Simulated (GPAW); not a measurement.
Crystal: B2W.

```
W B
1.0
     3.02000    0.00000    0.00000
    -1.51000    2.61540    0.00000
     0.00000    0.00000    3.05000
W B
1 2
Direct
  0.00000 0.00000 0.00000
  0.66667 0.33333 0.50000
  0.33333 0.66667 0.50000
```

```yaml
Program: GPAW 26.7.0
Task: relaxation of cell and atoms
Functional: PBEsol
Dispersion: D3(BJ)+ATM
Potentials_or_basis: PAW data sets generated in the run's folder for this functional
Cutoff: 800 eV
Basis: pw
k_mesh: 7 × 7 × 6
Occupations: fermi-dirac, width 0.05 eV
Spin: no spin polarisation
```

At the start: pressure 22.1 GPa; volume 8.03 Å³/atom.

Problem. Where does the relaxation end?

Solution. Over 8 steps the energy falls by 42.9 meV/atom and the volume is 8.50 Å³/atom (+5.8 %); space group P6/mmm (No. 191, to 0.05 Å).

Step by step:
| step | energy change (eV) | largest force (eV/Å) | pressure (GPa) | volume (Å³) |
| --- | --- | --- | --- | --- |
| 1 | 0.0000 | 0.0000 | 22.08 | 24.09 |
| 2 | -0.0513 | 0.0000 | 15.16 | 24.47 |
| 3 | -0.1125 | 0.0000 | -0.49 | 25.48 |
| 4 | -0.1154 | 0.0000 | -1.63 | 25.56 |
| 5 | -0.1225 | 0.0000 | -2.88 | 25.67 |
| 6 | -0.1271 | 0.0000 | -2.12 | 25.63 |
| 7 | -0.1286 | 0.0000 | -0.64 | 25.53 |
| 8 | -0.1286 | 0.0000 | -0.12 | 25.50 |

Final structure:
```
W B
1.0
     3.02295    0.00000    0.00000
    -1.51147    2.61795    0.00000
     0.00000    0.00000    3.22159
W B
1 2
Direct
  0.00000 0.00000 0.00000
  0.66667 0.33333 0.50000
  0.33333 0.66667 0.50000
```

Caveat: the real-space grid changes only in steps as the cell moves; pairwise dispersion overbinds metals, which lowers pressure and volume.

Time and hardware: the GPAW run behind this (3 atoms in its input) took 71 s (wall time) on one thread of Intel Xeon 6975P-C (Granite Rapids). The host was shared, so the time is rough.
